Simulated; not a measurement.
Input of a run:

The input input.yaml:

```yaml
crystal:
  lattice:
    - [4.155481, 0.0, 0.0]
    - [0.0, 4.155481, 0.0]
    - [0.0, 0.0, 4.155481]
  atoms:
    - { symbol: Pb, position: [0.0, 0.0, 0.0] }
    - { symbol: Hf, position: [0.5, 0.5, 0.5] }
    - { symbol: O, position: [0.5, 0.5, 0.0] }
    - { symbol: O, position: [0.5, 0.0, 0.5] }
    - { symbol: O, position: [0.0, 0.5, 0.5] }
hamiltonian:
  xc: pbesol
  pseudopotentials: { kind: paw }
kpoints:
  mp_grid: { grid: [7, 7, 7] }
scf:
  occupations: { method: fermi_dirac, width: 0.05 }
  n_extra_bands: 12
output:
  forces: true
  stress: true
  eigenvalues: true
  dos: { projected: true, de: 0.05, nscf_kmesh: { grid: [11, 11, 11] } }
```

Potentials or basis: built-in PAW.

The run is started by

```sh
$ dft run input.yaml --threads 2 --pin off --max-ram 5632MiB --backend cpu --events-out ev --progress --plain --runs-dir out
```

(1) Estimate the band gap on the k mesh.

(2) Predict the pressure.

Results:

(1) 2.62 eV, indirect (least direct gap 2.74 eV).

(2) -4.4 GPa.

Caveat: odd divisions of the mesh miss points on the zone boundary, where band edges often lie, so the gap on the mesh can be too wide; the pressure holds a Pulay correction of +0.6 GPa for the finite cutoff; spin-orbit coupling is left out, which as a rule narrows the gap of such compounds by several tenths of an eV; the PAW data sets come from PBE, with cores solved anew for the run's functional, which leaves a small shift of forces and pressure.

Run time: the run behind this (5 atoms in its input) needed 5.6 s (wall time) on 2 threads of Arm Neoverse V2, with a peak memory of 0.39 GiB. The host was shared, and the program was a development build.
